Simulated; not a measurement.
Two states of MoF$_{3}$

```
F Mo
1.0
     5.68631    0.00000    0.00000
     3.28426    4.64195    0.00000
     3.28426    1.69949    4.31966
F Mo
6 2
Direct
  0.88000 0.62000 0.25000
  0.25000 0.88000 0.62000
  0.62000 0.25000 0.88000
  0.12000 0.38000 0.75000
  0.75000 0.12000 0.38000
  0.38000 0.75000 0.12000
  0.00000 0.00000 0.00000
  0.50000 0.50000 0.50000
```

Method: PBE; PAW, plane waves to 420 eV, 5×5×5 Γ-centred mesh, fermi-dirac occupations (width 0.1 eV), atoms fixed.

State A: Mo7 up, Mo8 up (collinear spin). State B: Mo7 up, Mo8 down (collinear spin).

Q: Compare the two self-consistent states.

A: State B is lower by 21.3 meV an atom at zero smearing.

| state | free energy (meV/atom) | largest moment in a small sphere (μB) | net moment (μB/cell) | gap on mesh (eV) | pressure (GPa) | largest force (eV/Å) |
| --- | --- | --- | --- | --- | --- | --- |
| A | 21.2 | 1.70 | 6.00 | 0.87 | 4.4 | 0.23 |
| B | 0.0 | 1.60 | 0.00 | 1.66 | 2.9 | 0.07 |

Origin: a database entry at a rescaled volume. Caveats: an odd or shifted mesh can miss the band edges, so this level's true gap may be smaller.

Run times: of two timed runs behind this (inputs of 8 atoms), the shorter took 53 s of wall time and the longer 54 s, on one thread (processor not recorded). The program was a development build.
